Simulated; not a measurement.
# PIr2 (Fm-3m) in the unnamed code: further runs

Runs on PIr2. Level: PBEsol. Tasks: band structure.

Everything below comes from runs of the unnamed code. Logs are shortened: lines on timing, memory, paths and dates and some standing lists are left out, and cuts for length are marked.

### Step 1. The crystal as given

The structure is cubic, space group Fm-3m (No. 225). Conventional cell: a = 5.535 Å, b = 5.535 Å, c = 5.535 Å, α = 90.00°, β = 90.00°, γ = 90.00°. Around Ir (site symmetry -43m) lie 4 P at 2.40 Å. Around P (site symmetry m-3m) lie 8 Ir at 2.40 Å.

### Step 2. Band structure, PBEsol

The input, input.yaml:

```yaml
crystal:
  lattice:
    - [0.0, 2.7675, 2.7675]
    - [2.7675, 0.0, 2.7675]
    - [2.7675, 2.7675, 0.0]
  atoms:
    - { symbol: Ir, position: [0.75, 0.75, 0.75] }
    - { symbol: Ir, position: [0.25, 0.25, 0.25] }
    - { symbol: P, position: [0.0, 0.0, 0.0] }
hamiltonian:
  xc: pbesol
  pseudopotentials: { kind: paw }
kpoints:
  mp_grid: { grid: [8, 8, 8] }
  band_path:
    path:
      - [[0.0, 0.0, 0.0], [0.5, 0.0, 0.5], [0.5, 0.25, 0.75], [0.375, 0.375, 0.75], [0.0, 0.0, 0.0], [0.5, 0.5, 0.5], [0.625, 0.25, 0.625], [0.5, 0.25, 0.75], [0.5, 0.5, 0.5], [0.375, 0.375, 0.75]]
      - [[0.625, 0.25, 0.625], [0.5, 0.0, 0.5]]
    npoints: 14
scf:
  occupations: { method: fermi_dirac, width: 0.05 }
  n_extra_bands: 7
output:
  forces: true
  stress: true
  eigenvalues: true
  fatbands: true
  write_density: true
  write_potential: true
  elf: true
  volumetric_format: npy
```

Potentials or basis: unnamed-code PAW.

Started as:

```console
$ dft run input.yaml --threads 2 --pin off --max-ram 5632MiB --backend cpu --events-out ev --progress --plain --runs-dir out
```

Output:

```text
Warning: RAYON_NUM_THREADS=2 ignored (pool sized by the plan → 2); use --threads N
scf.n_extra_bands = 7 over 20 filled bands (N_el = 39.0): the run solves 27 bands
Engine: dft, aarch64-unknown-linux-gnu
Pseudopotentials: kind: paw
Pseudopotential: Ir, paw, valence charge 17, recommended cutoff 420 eV (normal), Ir.paw
Pseudopotential: P, paw, valence charge 5, recommended cutoff 420 eV (normal), P.paw
Functional definition: PBEsol
  exchange = pbesol_x
  correlation = pbesol_c
Crystal: 3 atoms, lattice volume = 42.393 Å³
Basis set: ecut = 420 eV, 869 PW (Γ), exchange–correlation on 54×54×54 points (8 copies of the dense FFT grid, shifted against one another)
Bands: 27, of which v1, the nominal top of the filled ones, is band 20 counted from 1 (19 counted from 0)
Symmetry: 48 space group operations
Space group: Fm-3m (ITA 225), of the structure as read, at distance tolerance 3.5e-5 Å
k-points: 29 of 512
Non-local potential: Ir, projectors of the file, l = 0: 3, l = 1: 2, l = 2: 2, l = 3: 1
Non-local potential: P, projectors of the file, l = 0: 2, l = 1: 2, l = 2: 2
PAW form: soft (Blöchl's): semilocal exchange-correlation on the pseudo side does not see the compensation charge
PAW frozen core: Ir, regenerated for the run's functional, and the local potential with it (the file was generated under x = pbe(κ = 0.804, μ = 0.2195149727645171), c = pbe(β = 0.06672455060314922))
PAW frozen core: P, regenerated for the run's functional, and the local potential with it (the file was generated under x = pbe(κ = 0.804, μ = 0.2195149727645171), c = pbe(β = 0.06672455060314922))
PAW one-centre angular grid: Ir, 590 points (default); XC on 64 Gauss nodes
PAW one-centre angular grid: P, 110 points (default); XC on 64 Gauss nodes
Initial density: superposition of atomic densities (neutral atoms: chi_scale 0, normalization atom), corrected by the library's trained network
Initial wavefunctions: pseudopotential atomic-orbital guess
Functional: x = pbesol(κ = 0.804, μ = 0.12345679012345678), c = pbesol(β = 0.046)
SCF iter   1: F=—  HF=-24339.426422 eV  |F-HF|=—  |Δ(HF+E_count)|=         —  Δρ=4.41e-3  dr2=4.24e-3  ethr=1.77e-3  ⟨swp⟩=5.9  Hψ=3559  notcnv=0  defer=9
preconditioner: auto → Kerker (q_TF=auto, 2.691 Å⁻¹)  [metal: Δε(μ)=0.088 eV  Ē_g=10.752 eV  σ=0.050 eV  W_gap=0.40  n_scr=14 (ndim 8)  ℏωp=27.4 eV  f_vac=0.002  D(μ)=0.60/eV (n_scr^D=0)]
SCF iter   2: F=—  HF=-24339.426254 eV  |F-HF|=—  |Δ(HF+E_count)|=   1.68e-4  Δρ=2.55e-3  dr2=1.39e-3  ethr=1.09e-5  ⟨swp⟩=2.1  Hψ=1323  notcnv=0  defer=11
SCF iter   3: F=—  HF=-24339.426028 eV  |F-HF|=—  |Δ(HF+E_count)|=   2.26e-4  Δρ=4.76e-4  dr2=1.47e-4  ethr=3.57e-6  ⟨swp⟩=2.0  Hψ=1039  notcnv=0  defer=11
SCF iter   4: F=—  HF=-24339.426000 eV  |F-HF|=—  |Δ(HF+E_count)|=   2.74e-5  Δρ=2.86e-4  dr2=4.57e-5  ethr=3.76e-7  ⟨swp⟩=1.0  Hψ=745  notcnv=0  defer=11
SCF iter   5: F=—  HF=-24339.425987 eV  |F-HF|=—  |Δ(HF+E_count)|=   1.32e-5  Δρ=5.94e-5  dr2=1.91e-6  ethr=1.17e-7  ⟨swp⟩=2.0  Hψ=986  notcnv=0  defer=11
SCF iter   6: F=—  HF=-24339.425987 eV  |F-HF|=—  |Δ(HF+E_count)|=   1.51e-7  Δρ=2.57e-5  dr2=3.87e-7  ethr=4.90e-9  ⟨swp⟩=2.4  Hψ=1022  notcnv=0  defer=11
SCF iter   7: F=-24339.425987 eV  HF=-24339.425987 eV  |F-HF|=6.96e-8  |Δ(HF+E_count)|=   5.70e-8  Δρ=1.21e-5  dr2=8.50e-8  ethr=2.56e-10  ⟨swp⟩=12.1  Hψ=4734  notcnv=0
SCF 1 converged in 7 iterations: F = -24339.425987 eV  dr2 = 8.50e-8
NSCF: frozen V_eff on 142 k-points
SCF converged after 7 iterations
Free energy (F): -24339.425987 eV
Harris-Foulkes:  -24339.425987 eV  (|F-HF|=6.96e-8)
Internal energy: -24339.420335 eV  (E = F + TS)
E sigma→0 (E₀):  -24339.423161 eV
Entropy (-TS):   -0.005652 eV (-1.884 meV/atom)
Fermi energy:    20.594457 eV
--- Per-component energies (eV) ---
  E_band       = -264.251115
  E_kinetic    = 1330.368225
  E_local      = -2871.953343  (includes V_loc(G=0)·N_el)
  E_nonlocal   = 183.890293
  E_hartree    = 1118.611242
  E_xc         = -598.107581
  E_vxc        = -665.524072  (∫ρ·V_xc dr)
  E_paw        = -18732.587581  (= ΣΔE_a)
  E_vpaw       = -478.271590  (= ΣTr[D̂ρ^β])
  E_aug_tail   = 0.000129  (compensation charges beyond the density's cutoff)
  E_ewald      = -4770.218385
  E_core_change = 0.576666  (= ΣΔE_core)
  E_smearing   = -0.005652  (= −TS)
  E_closure    = -0.000000  (closes the sum)
  Σ components = -24339.425987   (vs F -24339.425987, Δ=0.00e0)
--- Forces (eV/Å), atoms counted from 1 ---
  atom   1  Ir    -0.00000000     0.00000000     0.00000000
  atom   2  Ir    -0.00000000     0.00000000    -0.00000000
  atom   3  P     -0.00000000     0.00000000    -0.00000000
  max |Σ_I F_I| component: 2.78e-17 eV/Å
--- Stress (GPa, compression-positive) ---
       -0.299704      -0.000000       0.000000
       -0.000000      -0.299704      -0.000000
        0.000000       0.000000      -0.299704
  P = ⅓ Tr σ = -0.2997 GPa (-2.997 kbar)
--- Band table (eV; the first three rows and the last of 29) ---
  k-point 0: bands = ["-71.6125", "-71.5606", "-28.6554", "-28.6554", "-28.6554", "-28.3710", "-28.3710", "-28.3710", "6.0861", "12.9731", "12.9731", "12.9731", "14.6105", "14.6105", "20.0399", "20.0399", "20.0399", "20.9656", "22.2133", "22.2133", "25.0171", "25.0171", "25.0171", "25.5359", "25.5359", "25.5359", "32.3735"]
  k-point 1: bands = ["-71.6105", "-71.5626", "-28.6464", "-28.6451", "-28.6451", "-28.3841", "-28.3824", "-28.3824", "6.2854", "12.8920", "13.1057", "13.1057", "14.7863", "14.7863", "19.6233", "19.7692", "19.7692", "21.4532", "21.4532", "21.4655", "23.5532", "24.8962", "24.8962", "25.8026", "26.4898", "26.4898", "32.9166"]
  k-point 2: bands = ["-71.6049", "-71.5682", "-28.6202", "-28.6156", "-28.6156", "-28.4201", "-28.4145", "-28.4145", "6.8109", "12.7662", "13.4679", "13.4679", "15.3050", "15.3050", "18.7161", "19.0299", "19.0299", "20.1200", "20.1200", "21.0146", "22.7367", "24.9194", "24.9194", "26.4750", "27.8124", "27.8124", "32.2032"]
  k-point 28: bands = ["-71.5865", "-71.5865", "-28.7221", "-28.7158", "-28.5197", "-28.5197", "-28.3250", "-28.3216", "8.1419", "12.9862", "12.9862", "14.9618", "16.2399", "16.2399", "16.4876", "18.0270", "18.0270", "18.8037", "19.1868", "19.5733", "22.4155", "22.4155", "27.9285", "27.9285", "28.2385", "29.2116", "32.2645"]
```

Run time: 4.7 s. Hardware: 2 threads of Arm Neoverse V1, shared host; peak memory 0.34 GiB.

Results:

* Free energy: -24339.4260 eV
* Pressure: -0.3 GPa
* Band gap on the k mesh: none (metal or under the smearing width)

Levels at the corners of the path, in eV from the Fermi level:
```csv
point,band 16,band 17,band 18,band 19,band 20,band 21,band 22,band 23,band 24,band 25
Γ,-0.55,-0.55,0.37,1.62,1.62,4.42,4.42,4.42,4.94,4.94
X,-2.46,-2.46,-0.90,-0.90,-0.07,1.47,1.72,5.42,6.49,8.24
W,-2.57,-2.57,-1.79,-1.41,-1.02,1.82,1.82,7.33,7.33,7.64
K,-2.48,-2.19,-2.01,-1.29,-0.87,1.87,2.01,5.34,8.06,8.80
Γ,-0.55,-0.55,0.37,1.62,1.62,4.42,4.42,4.42,4.94,4.94
L,-2.84,-2.84,-2.64,-2.64,-2.53,3.76,4.43,4.43,8.08,8.08
U,-2.48,-2.19,-2.01,-1.29,-0.87,1.87,2.01,5.34,8.06,8.80
W,-2.57,-2.57,-1.79,-1.41,-1.02,1.82,1.82,7.33,7.33,7.64
L,-2.84,-2.84,-2.64,-2.64,-2.53,3.76,4.43,4.43,8.08,8.08
K,-2.48,-2.19,-2.01,-1.29,-0.87,1.87,2.01,5.34,8.06,8.80
U,-2.48,-2.19,-2.01,-1.29,-0.87,1.87,2.01,5.34,8.06,8.80
X,-2.46,-2.46,-0.90,-0.90,-0.07,1.47,1.72,5.42,6.49,8.24
```

Caveat: spin-orbit coupling is left out, which moves the levels of the heavy elements; the PAW data sets come from PBE, with cores solved anew for the run's functional, which leaves a small shift of forces and pressure.

### Step 3. Band structure, PBEsol

Edit input.yaml of step 2 so:

```diff
@@ -11,3 +11,3 @@
   xc: pbesol
-  pseudopotentials: { kind: paw }
+  pseudopotentials: { kind: paw, source: jth, xc_functional: pbe }
 kpoints:
@@ -26,6 +26,2 @@
   eigenvalues: true
-  fatbands: true
-  write_density: true
-  write_potential: true
-  elf: true
-  volumetric_format: npy
+  fatbands: false
```

Potentials or basis: JTH PAW.

Started as:

```console
$ dft run input.yaml --threads 2 --pin off --max-ram 5632MiB --backend cpu --events-out ev --progress --plain --runs-dir out
```

Output:

```text
Warning: the checks of this Ir dataset prove no rule for summing its radial tables, as where they were carried onto another mesh than they were made on, and Gregory's rule is taken, under which a leading mesh point left out moves its sums only by what lay on the interval it spanned. That does not make them correct, and they differ from Quantum ESPRESSO's on this file; a re-export a fraction of a mesh step off can move them. hamiltonian.pseudopotentials.radial_quadrature: simpson_from_first_knot sums it by `pw.x`'s rule; on a PAW file no value gives `pw.x`'s numbers. What more to know: hamiltonian.pseudopotentials.radial_quadrature, in the input reference
Warning: the checks of this P dataset prove no rule for summing its radial tables, as where they were carried onto another mesh than they were made on, and Gregory's rule is taken, under which a leading mesh point left out moves its sums only by what lay on the interval it spanned. That does not make them correct, and they differ from Quantum ESPRESSO's on this file; a re-export a fraction of a mesh step off can move them. hamiltonian.pseudopotentials.radial_quadrature: simpson_from_first_knot sums it by `pw.x`'s rule; on a PAW file no value gives `pw.x`'s numbers. What more to know: hamiltonian.pseudopotentials.radial_quadrature, in the input reference
Warning: RAYON_NUM_THREADS=2 ignored (pool sized by the plan → 2); use --threads N
scf.n_extra_bands = 7 over 18 filled bands (N_el = 35.0): the run solves 25 bands
[... 2 set-up lines as earlier in the session ...]
Pseudopotential: Ir, paw, valence charge 15, recommended cutoff 720 eV (normal), Ir.paw
Pseudopotential: P, paw, valence charge 5, recommended cutoff 840 eV (normal), P.paw
[... 3 set-up lines as earlier in the session ...]
Crystal: 3 atoms, lattice volume = 42.393 Å³
Basis set: ecut = 840 eV, 2397 PW (Γ), exchange–correlation on 80×80×80 points (8 copies of the dense FFT grid, shifted against one another)
Bands: 25, of which v1, the nominal top of the filled ones, is band 18 counted from 1 (17 counted from 0)
[... 2 set-up lines as earlier in the session ...]
k-points: 29 of 512
Non-local potential: Ir, projectors of the file, l = 0: 2, l = 1: 2, l = 2: 2
Non-local potential: P, projectors of the file, l = 0: 2, l = 1: 2
[... 4 set-up lines as earlier in the session ...]
Initial density: superposition of atomic densities (chi_scale 0.1, normalization cell, long waves kept (reshape's long-wave potential 0.00 eV rms))
[... 2 set-up lines as earlier in the session ...]
SCF iter   1: F=—  HF=-22790.984109 eV  |F-HF|=—  |Δ(HF+E_count)|=         —  Δρ=9.16e-2  dr2=3.92e0  ethr=3.10e-3  ⟨swp⟩=20.1  Hψ=8067  notcnv=0  defer=7
preconditioner: auto → Kerker (q_TF=auto, 2.643 Å⁻¹)  [metal: Δε(μ)=0.071 eV  Ē_g=10.168 eV  σ=0.050 eV  W_gap=0.33  n_scr=14 (ndim 8)  ℏωp=27.4 eV  f_vac=0.000  D(μ)=1.21/eV (n_scr^D=14)]
SCF iter   2: F=—  HF=-22790.217950 eV  |F-HF|=—  |Δ(HF+E_count)|=   7.66e-1  Δρ=4.84e-2  dr2=1.06e0  ethr=3.10e-3  ⟨swp⟩=2.7  Hψ=1369  notcnv=0  defer=52
SCF iter   3: F=—  HF=-22789.885185 eV  |F-HF|=—  |Δ(HF+E_count)|=   3.33e-1  Δρ=4.53e-3  dr2=7.93e-3  ethr=3.02e-3  ⟨swp⟩=2.1  Hψ=1149  notcnv=0  defer=49
SCF iter   4: F=—  HF=-22789.889362 eV  |F-HF|=—  |Δ(HF+E_count)|=   4.18e-3  Δρ=1.27e-3  dr2=6.24e-4  ethr=2.27e-5  ⟨swp⟩=2.2  Hψ=1423  notcnv=0  defer=54
SCF iter   5: F=—  HF=-22789.889557 eV  |F-HF|=—  |Δ(HF+E_count)|=   1.95e-4  Δρ=2.36e-4  dr2=1.91e-5  ethr=1.78e-6  ⟨swp⟩=2.1  Hψ=1111  notcnv=0  defer=54
SCF iter   6: F=—  HF=-22789.889554 eV  |F-HF|=—  |Δ(HF+E_count)|=   2.56e-6  Δρ=2.47e-5  dr2=1.69e-7  ethr=5.46e-8  ⟨swp⟩=2.6  Hψ=1130  notcnv=0  defer=54
SCF iter   7: F=-22789.889554 eV  HF=-22789.889554 eV  |F-HF|=5.28e-9  |Δ(HF+E_count)|=   6.29e-8  Δρ=4.09e-6  dr2=9.78e-9  ethr=2.86e-10  ⟨swp⟩=14.2  Hψ=4331  notcnv=0
SCF 1 converged in 7 iterations: F = -22789.889554 eV  dr2 = 9.78e-9
NSCF: frozen V_eff on 142 k-points
SCF converged after 7 iterations
Free energy (F): -22789.889554 eV
Harris-Foulkes:  -22789.889554 eV  (|F-HF|=5.28e-9)
Internal energy: -22789.883885 eV  (E = F + TS)
E sigma→0 (E₀):  -22789.886720 eV
Entropy (-TS):   -0.005669 eV (-1.890 meV/atom)
Fermi energy:    20.193032 eV
--- Per-component energies (eV) ---
  E_band       = 7.673346
  E_kinetic    = 605.486762
  E_local      = -2046.810624  (includes V_loc(G=0)·N_el)
  E_nonlocal   = 917.574874
  E_hartree    = 656.492443
  E_xc         = -259.095897
  E_vxc        = -308.897495  (∫ρ·V_xc dr)
  E_paw        = -18879.905109  (= ΣΔE_a)
  E_vpaw       = -472.669082  (= ΣTr[D̂ρ^β])
  E_aug_tail   = 0.000044  (compensation charges beyond the density's cutoff)
  E_ewald      = -3783.672796
  E_core_change = 0.046416  (= ΣΔE_core)
  E_smearing   = -0.005669  (= −TS)
  E_closure    = -0.000000  (closes the sum)
  Σ components = -22789.889554   (vs F -22789.889554, Δ=0.00e0)
--- Forces (eV/Å), atoms counted from 1 ---
  atom   1  Ir     0.00000000     0.00000000    -0.00000000
  atom   2  Ir    -0.00000000    -0.00000000    -0.00000000
  atom   3  P     -0.00000000     0.00000000     0.00000000
  max |Σ_I F_I| component: 7.40e-17 eV/Å
--- Stress (GPa, compression-positive) ---
        0.309970      -0.000000       0.000000
        0.000000       0.309970       0.000000
       -0.000000      -0.000000       0.309970
  P = ⅓ Tr σ = 0.3100 GPa (3.100 kbar)
--- Band table (eV; the first three rows and the last of 29) ---
  k-point 0: bands = ["-29.0819", "-29.0819", "-29.0819", "-28.7987", "-28.7987", "-28.7987", "5.6570", "12.5694", "12.5694", "12.5694", "14.2105", "14.2105", "19.6455", "19.6455", "19.6455", "20.5436", "21.8170", "21.8170", "24.6105", "24.6105", "24.6105", "25.1230", "25.1230", "25.1230", "25.3024"]
  k-point 1: bands = ["-29.0731", "-29.0717", "-29.0717", "-28.8118", "-28.8100", "-28.8100", "5.8574", "12.4863", "12.7020", "12.7020", "14.3863", "14.3863", "19.2276", "19.3742", "19.3742", "21.0440", "21.0553", "21.0553", "23.1328", "24.4891", "24.4891", "25.2535", "25.3267", "25.4598", "26.0802"]
  k-point 2: bands = ["-29.0471", "-29.0423", "-29.0423", "-28.8479", "-28.8421", "-28.8421", "6.3859", "12.3554", "13.0645", "13.0645", "14.9051", "14.9051", "18.3175", "18.6339", "18.6339", "19.7217", "19.7217", "20.5956", "22.3114", "24.5130", "24.5130", "25.3082", "25.3306", "26.0860", "27.4057"]
  k-point 28: bands = ["-29.1495", "-29.1425", "-28.9469", "-28.9469", "-28.7526", "-28.7495", "7.7283", "12.5664", "12.5664", "14.5608", "15.8414", "15.8414", "16.0753", "17.6296", "17.6296", "18.4092", "18.7824", "19.1783", "22.0145", "22.0145", "25.3049", "25.3049", "27.5390", "27.5390", "27.8390"]
```

Wall time 8.8 s (2 threads of Arm Neoverse V1, shared host); peak memory 0.44 GiB.

What came out:

```
Free energy            : -22789.8896 eV
Pressure               : 0.3 GPa
Band gap on the k mesh : none (metal or under the smearing width)
```

Levels at the corners of the path, in eV from the Fermi level:
| point | band 14 | band 15 | band 16 | band 17 | band 18 | band 19 | band 20 | band 21 | band 22 | band 23 |
| --- | --- | --- | --- | --- | --- | --- | --- | --- | --- | --- |
| Γ | -0.55 | -0.55 | 0.35 | 1.62 | 1.62 | 4.42 | 4.42 | 4.42 | 4.93 | 4.93 |
| X | -2.45 | -2.45 | -0.90 | -0.90 | -0.06 | 1.48 | 1.72 | 4.97 | 5.13 | 5.56 |
| W | -2.56 | -2.56 | -1.78 | -1.41 | -1.01 | 1.82 | 1.82 | 5.11 | 5.11 | 7.35 |
| K | -2.47 | -2.18 | -2.01 | -1.29 | -0.87 | 1.87 | 2.01 | 4.99 | 5.12 | 5.46 |
| Γ | -0.55 | -0.55 | 0.35 | 1.62 | 1.62 | 4.42 | 4.42 | 4.42 | 4.93 | 4.93 |
| L | -2.84 | -2.84 | -2.64 | -2.64 | -2.55 | 3.72 | 4.42 | 4.42 | 5.12 | 5.16 |
| U | -2.47 | -2.18 | -2.01 | -1.29 | -0.87 | 1.87 | 2.01 | 4.99 | 5.12 | 5.46 |
| W | -2.56 | -2.56 | -1.78 | -1.41 | -1.01 | 1.82 | 1.82 | 5.11 | 5.11 | 7.35 |
| L | -2.84 | -2.84 | -2.64 | -2.64 | -2.55 | 3.72 | 4.42 | 4.42 | 5.12 | 5.16 |
| K | -2.47 | -2.18 | -2.01 | -1.29 | -0.87 | 1.87 | 2.01 | 4.99 | 5.12 | 5.46 |
| U | -2.47 | -2.18 | -2.01 | -1.29 | -0.87 | 1.87 | 2.01 | 4.99 | 5.12 | 5.46 |
| X | -2.45 | -2.45 | -0.90 | -0.90 | -0.06 | 1.48 | 1.72 | 4.97 | 5.13 | 5.56 |

Caveat: spin-orbit coupling is left out, which moves the levels of the heavy elements.

[end of part 1 of 2]
